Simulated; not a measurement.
## Pb: the effect of functional

The system is Pb.

```
CELL_PARAMETERS angstrom
-1.95290 1.95290 1.95290
1.95290 -1.95290 1.95290
1.95290 1.95290 -1.95290
ATOMIC_POSITIONS crystal
Pb 0.00000 0.00000 0.00000
```

This isn't the form of Pb at room conditions, which is fcc.

The cell isn't the ideal one: volume scaled by 0.96.

Alike in all runs:

| Quantity | Value |
| --- | --- |
| Program | unnamed code |
| Task | single point |
| Potentials or basis | all-electron LAPW, scalar-relativistic |
| Basis error allowed | 0.001 eV/atom |
| k mesh | 9 × 9 × 9 |
| Occupations | fermi-dirac, width 0.05 eV |
| Spin | no spin polarisation |

```csv
functional,cutoff,pressure (GPa)
LDA,169 eV (chosen from the basis error),-1.8
PBEsol,169 eV (chosen from the basis error),?
r2SCAN,168 eV (chosen from the basis error),1.5
```

What does the run with functional PBEsol give?

Pressure -0.2 GPa.

Wall time of the runs: LDA single point, 3 s; PBEsol single point, 3 s; r2SCAN single point, 4.5 s. They ran on one thread of Arm Neoverse V2. This isn't a like-for-like benchmark. The hosts were shared, and the program was a development build.
